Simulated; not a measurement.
The system is TiSe2.

```
CELL_PARAMETERS angstrom
3.53600 0.00000 0.00000
-1.76800 3.06227 0.00000
0.00000 0.00000 6.00400
ATOMIC_POSITIONS crystal
Se 0.66667 0.33333 0.74480
Se 0.33333 0.66667 0.25520
Ti 0.00000 0.00000 0.00000
```

```yaml
Program: an electronic-structure code
Task: relaxation of cell and atoms
Functional: PBEsol
Dispersion: D3(BJ)
Potentials_or_basis: built-in PAW
Cutoff: "420 eV (not typed: the program's choice for these potentials)"
k_mesh: 9 × 9 × 5
Occupations: fermi-dirac, width 0.05 eV
Spin: no spin polarisation
```

At the start: volume 21.67 Å³/atom.

Q: Where does the relaxation end?

A: It ends after 6 steps and the volume is 19.13 Å³/atom (-11.7 %); space group P-3m1 (No. 164, to 0.05 Å).

The path:
```csv
step,energy change (eV),largest force (eV/Å),volume (Å³)
1,0.0000,0.0812,65.01
2,-0.1162,0.2755,56.14
3,-0.1312,0.0387,57.89
4,-0.1328,0.0125,57.42
5,-0.1329,0.0020,57.40
6,-0.1320,0.0021,57.40
```

Final structure:
```
Se Ti
1.0
     3.41261    0.00000    0.00000
    -1.70630    2.95540    0.00000
     0.00000    0.00000    5.69083
Se Ti
2 1
Direct
  0.66667 0.33333 0.72677
  0.33333 0.66667 0.27323
  0.00000 0.00000 0.00000
```

Caveat: the plane-wave basis is chosen anew once the cell has moved, so the energies of steps on either side of that aren't comparable; the volume moved by -12 % from the deposited cell, more than functionals usually miss; the PAW data sets come from PBE, with cores solved anew for the run's functional, which leaves a small shift of forces and pressure.

Timing: the PBEsol+D3(BJ) cell relaxation behind this (3 atoms in its input) took 26 s on 2 threads of Intel Xeon at 2.5 GHz (Skylake/Cascade Lake), with a peak memory of 0.44 GiB. The command was `dft run input.yaml --threads 2 --pin off --max-ram 5632MiB --backend cpu --events-out ev --progress --plain --runs-dir out`. The host was shared, and the program was a development build.
